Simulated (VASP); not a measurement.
MnI2:

```
Mn I
1.0
     4.16000    0.00000    0.00000
    -2.08000    3.60267    0.00000
     0.00000    0.00000   13.64000
Mn I
2 4
Direct
  0.00000 0.00000 0.00000
  0.00000 0.00000 0.50000
  0.33333 0.66667 0.12500
  0.66667 0.33333 0.37500
  0.33333 0.66667 0.62500
  0.66667 0.33333 0.87500
```

Base run:

| Item | Value |
| --- | --- |
| Program | VASP 6.6.1 |
| Functional | PBEsol |
| Potentials or basis | VASP PAW PBE potentials, release 64 (Mn_pv, I) |
| Cutoff | 450 eV |
| k mesh | 6 × 6 × 2 |
| Occupations | gaussian, width 0.05 eV |
| Spin | collinear spin, ferromagnetic start |
| Starting moments | [5.0, -5.0, 0.0, 0.0, 0.0, 0.0] μB |
| Hubbard terms | Mn d U = 6 eV |

Its results: band gap on the k mesh 2.99 eV; pressure -0.7 GPa; net moment 0.00 μB per cell; site moments Mn +4.66, -4.66; I +0.02, -0.02 μB; largest force 0.227 eV/Å.

**Question.** After a change of settings the same cell gave: band gap on the k mesh 1.16 eV; pressure -2.6 GPa; net moment 0.00 μB per cell; site moments Mn +4.38, -4.38; I +0.09, -0.09 μB; largest force 0.521 eV/Å. Which change was it?
A. hubbard terms from Mn d U = 6 eV to none; moments at the start from [5.0, -5.0, 0.0, 0.0, 0.0, 0.0] to [5.0, 5.0, 0.0, 0.0, 0.0, 0.0]
B. hubbard terms from Mn d U = 6 eV to none
C. moments at the start from [5.0, -5.0, 0.0, 0.0, 0.0, 0.0] to [5.0, 5.0, 0.0, 0.0, 0.0, 0.0]
D. k mesh from 6 × 6 × 2 to 9 × 9 × 3; hubbard terms from Mn d U = 6 eV to Mn d U = 4 eV

**Answer.** B.

The U term pushes filled and empty states of the shell apart.

Caveats: the PAW data sets were made with another functional, which shifts forces and pressure a little; spin-orbit coupling is left out, which moves the levels of the heavy elements; the cell's inner coordinates are idealised or old, which leaves forces on the atoms; this functional lacks dispersion, which binds the layers, so the pressure and a relaxed spacing across them are unreliable.

Wall times with 6 atoms in the input: PBEsol single point (3 runs), 96 s to 4.1 min each; PBEsol+U single point (3 runs), 4.3 to 6.8 min each. They ran on one MPI rank of Intel Xeon Platinum 8488C (Sapphire Rapids). Launch command: `mpirun -np 1 vasp_std > vasp.out`. This isn't a like-for-like benchmark. The hosts were shared with other jobs, which can slow a run.
